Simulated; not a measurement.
**Moments of ZnFe against volume**

Computed with an electronic-structure code, DFT PBE, scalar-relativistic, plane waves, PAW.

```cif
data_structure
_symmetry_space_group_name_H-M 'P 1'
_symmetry_Int_Tables_number 1
_cell_length_a 2.5416
_cell_length_b 2.5416
_cell_length_c 7.7403
_cell_angle_alpha 90.000
_cell_angle_beta 90.000
_cell_angle_gamma 90.000
_cell_volume 50.00
loop_
_atom_site_label
_atom_site_type_symbol
_atom_site_fract_x
_atom_site_fract_y
_atom_site_fract_z
_atom_site_occupancy
Zn1 Zn 0.50000 0.50000 0.25000 1
Fe1 Fe 0.00000 0.00000 0.00000 1
Zn2 Zn 0.50000 0.50000 0.75000 1
Fe2 Fe 0.00000 0.00000 0.50000 1
```

* plane-wave cutoff: 420 eV
* Γ-centred k-mesh: 16×16×6
* occupation rule: Gaussian smearing, 0.1 eV
* list of starting moments (μB, in atom order): 0 4 0 -4
* check for lower electronic states after the SCF: off

The cell is scaled evenly at fixed fractional positions, V₀ being the volume of the cell shown; start: antiferromagnetic, doubled cell, propagation vector (0, 0, 1/2). The states are those that the runs reached from these starts; a lower one can exist. Energies are extrapolated to zero smearing.

Site moments are spin moments in atom-centred spheres that scale with the neighbour distance.

```tsv
V/V₀	E above lowest (meV/atom)	P (GPa)	cell moment (μB)	site moments (μB)
0.800	374.8	56.0	0.00	Fe +1.91, Fe -1.91
0.860	170.3	32.8	0.00	Fe +2.06, Fe -2.06
0.920	?	?	?	?
0.960	17.3	8.7	0.00	Fe +2.29, Fe -2.29
1.000	0.2	2.6	0.00	Fe +2.39, Fe -2.39
1.040	0.0	-2.3	0.00	Fe +2.49, Fe -2.49
1.100	24.6	-7.9	0.00	Fe +2.61, Fe -2.61
1.180	?	?	?	?
```

Problem. Fill in the withheld rows.

Solution. The withheld rows:

```tsv
V/V₀	E above lowest (meV/atom)	P (GPa)	cell moment (μB)	site moments (μB)
0.920	56.5	16.7	0.00	Fe +2.20, Fe -2.20
1.180	91.3	-13.0	0.00	Fe +2.73, Fe -2.73
```

Cost: 8 runs of about 2.4 core-minutes in all, on Intel Xeon 6975P-C (Granite Rapids) (shared hosts).